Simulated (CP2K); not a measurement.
Runs of CP2K 2026.2 on CoO. It takes space group Fm-3m (No. 225, cubic). Conventional cell: a = 4.263 Å, b = 4.263 Å, c = 4.263 Å, α = 90.00°, β = 90.00°, γ = 90.00°. Co (site symmetry m-3m) is surrounded by 6 O at 2.13 Å. O (site symmetry m-3m) is surrounded by 6 Co at 2.13 Å. 

| level | cutoff radius of the dispersion sum (A) | cutoff of the non-local correlation (Ry) | pressure (GPa) | moment (μB) |
| --- | --- | --- | --- | --- |
| PBE+D3(BJ)+ATM | 20 | - | -4.0 | 2.99 |
| PBE+rVV10 | - | 300 | -2.7 | 2.99 |
| PBE+D3 | 20 | - | (a) | 2.99 |
| PBE+D4 | 20 | - | (b) | 2.99 |
| PBE+D2 | 20 | - | -1.0 | 2.99 |

Alike in all rows: task single point; potentials or basis POTENTIAL_UZH Co GTH-PBE-q17, O GTH-PBE-q6; TZVP-MOLOPT-PBE-GTH basis; spin collinear, ferromagnetic start; cell as given; k mesh 11 × 11 × 11; smearing fermi-dirac 0.05 eV.

Problem. Fill in the values left out.

Solution. (a) -3.9; (b) -3.5.

Caveats: the basis of atomic orbitals isn't converged, which shifts pressures, moduli and gaps; a cell with one magnetic atom can't hold antiferromagnetic order, which such compounds often take.

Cost: 5 timed runs behind this (inputs of 2 atoms) took 2.2 to 4.5 min of wall time each (median 3.7 min), on one thread of Arm Neoverse V2. Among them: PBE+D2 single point, 3.7 min; PBE+D3 single point, 3.7 min; PBE+D4 single point, 3.8 min. Each time covers all that its run computed. The hosts were shared with other jobs, which can slow a run.
